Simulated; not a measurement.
**Bands of MgCd**

```
Mg Cd
1.0
     4.96033    0.00000    0.00000
     0.00000    3.23283    0.00000
     0.00000    0.00000    5.21396
Mg Cd
2 2
Direct
  0.25000 0.50000 0.31317
  0.75000 0.50000 0.68683
  0.25000 0.00000 0.81746
  0.75000 0.00000 0.18254
```

Atoms are numbered in the order listed.

The cell is the one relaxed in the Materials Project (mp-11307), not relaxed further here; entries there can be hypothetical.

All numbers below come from DFT, r2SCAN, all-electron LAPW, scalar-relativistic.

Numerical set-up: a Γ-centred 8×13×8 k mesh, Fermi–Dirac smearing of 0.05 eV, basis error target 1 meV/atom, no spin polarisation.

Points in fractions of the reciprocal vectors of this cell: Γ (0, 0, 0), X (0.5, 0, 0), S (0.5, 0.5, 0), Y (0, 0.5, 0), Z (0, 0, 0.5), U (0.5, 0, 0.5), R (0.5, 0.5, 0.5), T (0, 0.5, 0.5). The path joins them by straight lines in the order Γ–X–S–Y–Γ–Z–U–R–T; legs that retrace an earlier one aren't tabulated. Energies are in eV from the Fermi level.

Problem. List the levels at X between -20 and 3 eV.

Solution. -9.77 (×2), -9.63 (×2), -9.30 (×2), -9.29 (×2), -9.13 (×2), -7.05 (×2), -1.29 (×2), 0.19 (×2).

Problem. List the levels at U between -20 and 3 eV.

Solution. -9.79 (×2), -9.57 (×2), -9.36 (×2), -9.32 (×2), -9.11 (×2), -5.72 (×2), -4.98 (×2).

Problem. List the levels at Y between -20 and 3 eV.

Solution. -9.80, -9.74, -9.68 (×2), -9.51, -9.42, -9.41, -9.18, -9.01, -8.84, -4.68, -4.37, 0.85, 0.86, 1.12, 1.40, 2.57, 2.63.

Problem. What is the band gap?

Solution. none: bands cross the Fermi level, a metal.

The run behind this (4 atoms in its input) took 2.6 min of wall time on one thread (processor not recorded). Launch command: `dft run input.yaml --threads 1 --pin off --max-ram 3072MiB --backend cpu --events-out ev --progress --plain --runs-dir out`. The program was a development build.
